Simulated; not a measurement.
## MgSe under strains and displacements

These are results of DFT PBE, scalar-relativistic, plane waves, PAW, not measurements.

Plane waves to 420 eV, a k mesh through Γ of 8×8×8 on the computed 2-atom cell and Gaussian smearing (0.02 eV); no spin polarisation.

Reference cell:

```
CELL_PARAMETERS angstrom
0.00000 2.96893 2.96893
2.96893 0.00000 2.96893
2.96893 2.96893 0.00000
ATOMIC_POSITIONS crystal
Mg 0.00000 0.00000 0.00000
Se 0.25000 0.25000 0.25000
```

Each variant moves atoms of this cell by the vectors given, if any (Å), and then applies a symmetric strain (tensor components, Cartesian axes). The reference cell isn't relaxed at this level. Energies are per atom at zero smearing, counted from the lowest variant. Pressure is positive in compression.

1. strain (xx yy zz yz xz xy, %) -0.84 -0.84 -0.84 0.00 0.00 0.00
2. strain (xx yy zz yz xz xy, %) 1.79 7.79 1.79 2.20 -0.15 2.20; moves: Mg1 (-0.021, 0.002, -0.021); Se2 (0.021, -0.002, 0.021)
3. strain (xx yy zz yz xz xy, %) -2.49 -2.49 -2.49 0.00 0.00 0.00
4. no strain; moves: Se2 (0.150, 0.000, 0.000)
5. strain (xx yy zz yz xz xy, %) 0.54 1.10 0.54 1.00 -0.88 1.00; moves: Mg1 (-0.104, -0.032, -0.104); Se2 (0.104, 0.032, 0.104)

```tsv
result	ΔE (meV/atom)	P (GPa)	largest force (eV/Å)	gap on mesh (eV)
A	0.0	2.73	0.00	2.78
B	32.8	5.81	0.00	3.01
C	20.1	1.78	0.75	2.48
D	107.6	2.28	1.59	2.23
E	35.6	-2.72	0.45	2.14
```

Question: Which variant gave which result?

Answer: A is 1, B is 3, C is 4, D is 5, E is 2.

This zinc-blende form isn't the usual stable structure of the compound.

Time and hardware: 5 timed runs behind this (PBE single point; inputs of 2 atoms) needed 4.4 to 20 s of wall time each (median 12 s), on one thread (processor not recorded). Launch command: `dft run input.yaml --threads 1 --pin off --max-ram 1331MiB --backend cpu --events-out ev --progress --plain --runs-dir out`. The program was a development build.
